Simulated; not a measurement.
Input of a run:

File input.yaml:

```yaml
crystal:
  lattice:
    - [2.7099397941, 0.0, 0.0]
    - [0.0, 2.7099397941, 0.0]
    - [0.0, 0.0, 3.57832]
  atoms:
    - { symbol: Pt, position: [0.0, 0.0, 0.0] }
    - { symbol: Ni, position: [0.5, 0.5, 0.5], spin: 1.2 }
hamiltonian:
  xc: pbe
  pseudopotentials: { kind: paw }
magnetization:
  spin_polarized: true
  initial_magnetization: 1.2
  spin_locking: { lock_magnetization: hard }
kpoints:
  mp_grid: { grid: [8, 8, 6] }
scf:
  occupations: { method: fermi_dirac, width: 0.05 }
  lower_state_search: "off"
output:
  forces: true
  stress: true
  eigenvalues: true
```

Potentials or basis: built-in PAW.

Launch:

```console
$ dft run input.yaml --threads 2 --pin off --max-ram 5632MiB --backend cpu --events-out ev --progress --plain --runs-dir out
```

Estimate the pressure.

5.1 GPa.

Stress tensor (GPa, compression positive):
```
5.15 0.00 0.00
0.00 5.15 0.00
0.00 0.00 5.02
```

Caveat: the total moment is fixed, so each spin has its own Fermi level; the thresholds are loose for stress. Spin-orbit coupling is left out, which matters for the levels of Pt.

Time and hardware: the PBE single point behind this (2 atoms in its input) took 2.8 s of wall time on 2 threads of Intel Xeon Platinum 8259CL (Skylake/Cascade Lake), with a peak memory of 0.39 GiB. The host was shared, so the time is rough. The program was a development build.
